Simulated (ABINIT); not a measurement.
# CuO (Tenorite) (Cc) in ABINIT: optical spectrum with LDA

Aim: the optical spectrum of CuO (Tenorite) with LDA.

All numbers are computed with ABINIT 10.8.3 (patched build); they aren't measurements. Logs are shortened: lines on timing, memory, paths and dates and some standing lists are left out, and cuts for length are marked. The log counts tension as positive stress, the text compression.

## (1) The structure

The structure is monoclinic, space group Cc (No. 9). The conventional cell has a = 4.689 Å, b = 3.427 Å, c = 5.132 Å, α = 90.00°, β = 99.65°, γ = 90.00°. Cu (site symmetry 1) is surrounded by 4 O at 1.91 to 2.02 Å. O (site symmetry 1) is surrounded by 4 Cu at 1.91 to 2.02 Å.

## (2) Optical spectrum, LDA

Contents of run.abi:

```
# Datasets
ndtset 3

# Pseudopotentials
pp_dirpath "./"
pseudos "Cu.upf, O.upf"

# Structure
acell 3*1.0 Angstrom
rprim
     2.3446500000    -1.7134000000     0.0000000000
     2.3446500000     1.7134000000     0.0000000000
    -0.8605543552     0.0000000000     5.0594363927
ntypat 2
znucl 29 8
natom 4
typat 1 1 2 2
chkprim 0
chksymtnons 0
tolsym 1.0e-6
xred
   0.4968000000   0.0032000000            1/2
   0.0032000000   0.4968000000            0.0
   0.4056000000   0.5714000000   0.7537000000
   0.5714000000   0.4056000000   0.2537000000

# Plane-wave basis
ecut 46.0

# k points
ngkpt 12 12 6
nshiftk 1
shiftk 0.0 0.0 0.0
istwfk *1

# Exchange and correlation
ixc 7

# Bands and occupations
occopt 3
tsmear 0.05 eV

# SCF cycle
nstep 80

# Output
iomode 3
prteig 0
prtebands 0

# Dataset 1: ground state
nband1 30
tolvrs1 1.0e-12
prtden1 1
prtwf1 0
kptopt1 1

# Dataset 2: empty bands at fixed density
iscf2 -3
getden2 1
nband2 35
nbdbuf2 4
tolwfr2 1.0e-12
nstep2 120
prtden2 0
kptopt2 1

# Dataset 3: wave functions and velocity matrix elements in the full zone
optdriver3 8
wfk_task3 "wfk_optics_fullbz"
getwfk3 2
nband3 31
kptopt3 1
prtevk3 1
inclvkb3 2
```

Contents of optic.abi:

```
&FILES
 ddkfile_1 = 'runo_DS3_1_EVK.nc',
 ddkfile_2 = 'runo_DS3_2_EVK.nc',
 ddkfile_3 = 'runo_DS3_3_EVK.nc',
 wfkfile = 'runo_DS3_WFK.nc'
/
&PARAMETERS
 broadening = 0.001837,
 domega = 0.002,
 maxomega = 0.8,
 scissor = 0.000000,
 tolerance = 0.002
/
&COMPUTATIONS
 num_lin_comp = 3,
 lin_comp = 11,22,33,
 num_nonlin_comp = 0
/
```

Potentials or basis: PseudoDojo NC SR LDA v0.4.1 standard.

Launch:

```
mpirun --bind-to none -np 4 abinit run.abi > log 2>&1
optic optic.abi > optic.log 2>&1
```

run.abo:

```text
.Version 10.8.3 of ABINIT
 DATASET    1 : space group Cc (#  9); Bravais mC (1-face-center monocl.)
================================================================================
 Values of the parameters that define the memory need for DATASET  1.
     intxc =       0    ionmov =       0      iscf =       7    lmnmax =       6
     lnmax =       6     mgfft =      60  mpssoang =       3    mqgrid =    3001
     natom =       4  nloc_mem =       1    nspden =       1   nspinor =       1
    nsppol =       1      nsym =       2    n1xccc =    2501    ntypat =       2
    occopt =       3   xclevel =       1
       mpw =        4120          nfft =       77760          nkpt =         242
================================================================================
================================================================================
[... 13 lines left out ...]
 DATASET    3 : space group Cc (#  9); Bravais mC (1-face-center monocl.)
================================================================================
 Values of the parameters that define the memory need for DATASET  3.
     intxc =       0    ionmov =       0      iscf =       7    lmnmax =       6
     lnmax =       6     mgfft =      60  mpssoang =       3    mqgrid =    3001
     natom =       4  nloc_mem =       1    nspden =       1   nspinor =       1
    nsppol =       1      nsym =       2    n1xccc =    2501    ntypat =       2
    occopt =       3   xclevel =       1
       mpw =        4120          nfft =       77760          nkpt =         242
================================================================================
================================================================================

--------------------------------------------------------------------------------
------------- Echo of variables that govern the present computation ------------
--------------------------------------------------------------------------------
 -outvars: echo values of preprocessed input variables --------
            acell      1.8897261259E+00  1.8897261259E+00  1.8897261259E+00 Bohr
              amu      6.35460000E+01  1.59994000E+01
          chkprim           0
      chksymtnons           0
             ecut      4.60000000E+01 Hartree
           getden1          0
           getden2          1
           getden3          0
           getwfk1          0
           getwfk2          0
           getwfk3          2
             iscf1          7
             iscf2         -3
             iscf3          7
                       outvar_i_n : Printing only first  50 k-points.
              ixc           7
           jdtset        1    2    3
                       outvar_i_n : Printing only first  50 k-points.
         kptrlatt       12    0    0      0   12    0      0    0    6
          kptrlen      5.81895807E+01
            natom           4
            nband1         30
            nband2         35
            nband3         31
           nbdbuf1          0
           nbdbuf2          4
[... 372 lines left out ...]
comment             : Components of total free energy in Hartree
kinetic             :  1.95799757039946E+02
hartree             :  1.35119110917870E+02
xc                  : -5.41853831512542E+01
Ewald energy        : -2.48309193486708E+02
psp_core            :  1.02191544608009E+01
local_psp           : -3.77985750251463E+02
non_local_psp       : -7.25164507561102E+01
internal            : -4.11858755226918E+02
'-kT*entropy'       : -6.93660620320145E-04
total_energy        : -4.11859448887538E+02
...

--- !EnergyTermsDC
iteration_state     : {dtset: 2, }
comment             : '"Double-counting" decomposition of free energy'
band_energy         : -4.15048368057221E+01
Ewald energy        : -2.48309193486708E+02
psp_core            :  1.02191544608009E+01
xc_dc               : -1.32263878057843E+02
internal            : -4.11858753889472E+02
'-kT*entropy'       : -6.93660620320145E-04
total_energy_dc     : -4.11859447550092E+02
...

================================================================================
== DATASET  3 ==================================================================

--- !DatasetInfo
iteration_state: {dtset: 3, }
dimensions: {natom: 4, nkpt: 242, mband: 31, nsppol: 1, nspinor: 1, nspden: 1, mpw: 4120, }
cutoff_energies: {ecut:  46.0, pawecutdg:  -1.0, }
electrons: {nelect:   5.00000000E+01, charge:   0.00000000E+00, occopt:   3.00000000E+00, tsmear:   1.83746611E-03, }
meta: {optdriver: 8, wfk_task: 7, }
...

 mkfilename : getwfk/=0, take file _WFK from output of DATASET   2.

 Exchange-correlation functional for the present dataset will be:
  LDA: Perdew-Wang 92 LSD fit to Ceperley-Alder data - ixc=7
  J.P.Perdew and Y.Wang, PRB 45, 13244 (1992)

--------------------------------------------------------------------------------

 Computation of velocity matrix elements (DDK)

 Parameters extracted from the Abinit header:
    ecut:     46.0
    nkpt:    864
    mband:   35
    nsppol:  1
    nspinor: 1
    useylm:  0
    inclvkb: 2
    bmin: 1, bmax: 35
    Computing diagonal and off-diagonal matrix elements
    Between band index bmin: 1, bmax: 35

== END DATASET(S) ==============================================================
================================================================================

 -outvars: echo values of variables after computation  --------
            acell      1.8897261259E+00  1.8897261259E+00  1.8897261259E+00 Bohr
           etotal1    -4.1185944755E+02
           etotal2    -4.1185944755E+02
           etotal3     0.0000000000E+00
            fcart1    -1.1004617230E-02 -5.7235212962E-03  4.1311608043E-03
                      -1.1004617230E-02  5.7235212962E-03  4.1311608043E-03
                       1.1004617230E-02 -1.0261919547E-02 -4.1311608043E-03
                       1.1004617230E-02  1.0261919547E-02 -4.1311608043E-03
            fcart3     0.0000000000E+00  0.0000000000E+00  0.0000000000E+00
                       0.0000000000E+00  0.0000000000E+00  0.0000000000E+00
                       0.0000000000E+00  0.0000000000E+00  0.0000000000E+00
                       0.0000000000E+00  0.0000000000E+00  0.0000000000E+00
            rprim      2.3446500000E+00 -1.7134000000E+00  0.0000000000E+00
                       2.3446500000E+00  1.7134000000E+00  0.0000000000E+00
                      -8.6055435520E-01  0.0000000000E+00  5.0594363927E+00
           strten1     3.6464134017E-04  1.9985356728E-04  4.1971707782E-04
                       0.0000000000E+00  5.0955736719E-06  0.0000000000E+00
           strten3     0.0000000000E+00  0.0000000000E+00  0.0000000000E+00
                       0.0000000000E+00  0.0000000000E+00  0.0000000000E+00
           xangst      7.4204782240E-01 -8.4573424000E-01  2.5297181963E+00
                       1.1723250000E+00  8.4573424000E-01  0.0000000000E+00
                       1.6421232325E+00  2.8408172000E-01  3.8132972092E+00
                       2.0724004101E+00 -2.8408172000E-01  1.2835790128E+00
             xred      4.9680000000E-01  3.2000000000E-03  5.0000000000E-01
                       3.2000000000E-03  4.9680000000E-01  0.0000000000E+00
                       4.0560000000E-01  5.7140000000E-01  7.5370000000E-01
                       5.7140000000E-01  4.0560000000E-01  2.5370000000E-01
 Calculation completed.
```

It took 8.5 min on 4 MPI ranks of Arm Neoverse V2, shared host; peak memory 3 GiB.

Results:

```
Free energy            : -11207.2665 eV
Pressure               : -9.7 GPa
Largest force          : 0.802 eV/Å
Band gap on the k mesh : none (metal or under the smearing width)
```

Forces in eV/Å, atoms in the order of the input:
```
Cu  -0.566 -0.294  0.212
Cu  -0.566  0.294  0.212
O    0.566 -0.528 -0.212
O    0.566  0.528 -0.212
```

Stress tensor (GPa, compression positive):
```
-10.73   0.00  -0.15
  0.00  -5.88   0.00
 -0.15   0.00 -12.35
```

Dielectric function (mean over the directions given):
```csv
energy (eV),real part,imaginary part
0.33,24.22,63.47
0.98,-3.42,9.70
1.63,6.15,10.87
2.29,0.06,6.95
2.94,0.19,3.80
3.70,2.74,0.97
4.35,4.32,3.97
5.01,2.94,4.32
5.66,2.80,4.58
6.31,1.97,5.62
7.08,0.29,3.43
7.73,0.15,2.59
8.38,0.38,2.01
9.03,1.30,1.57
9.69,1.90,1.95
10.45,1.98,2.78
11.10,0.81,2.68
11.76,0.45,2.76
12.41,0.29,2.03
13.06,0.36,2.03
13.82,0.57,2.29
14.48,0.41,2.04
15.13,0.13,2.06
15.78,-0.02,1.86
16.44,-0.04,1.55
17.20,-0.20,1.46
17.85,-0.05,1.32
18.50,-0.16,1.37
19.16,-0.34,1.14
19.92,-0.43,0.88
```

Caveat: the intraband (Drude) term is left out; spectra need much finer meshes, so this one isn't converged; independent-particle spectra lack excitons; the run has no spin polarisation; semilocal functionals often make such compounds metallic where correlation or magnetic order opens a gap, which also shifts bond lengths. With open d or f shells a metallic result of LDA can be an artefact of self-interaction; +U or a hybrid may open a gap.
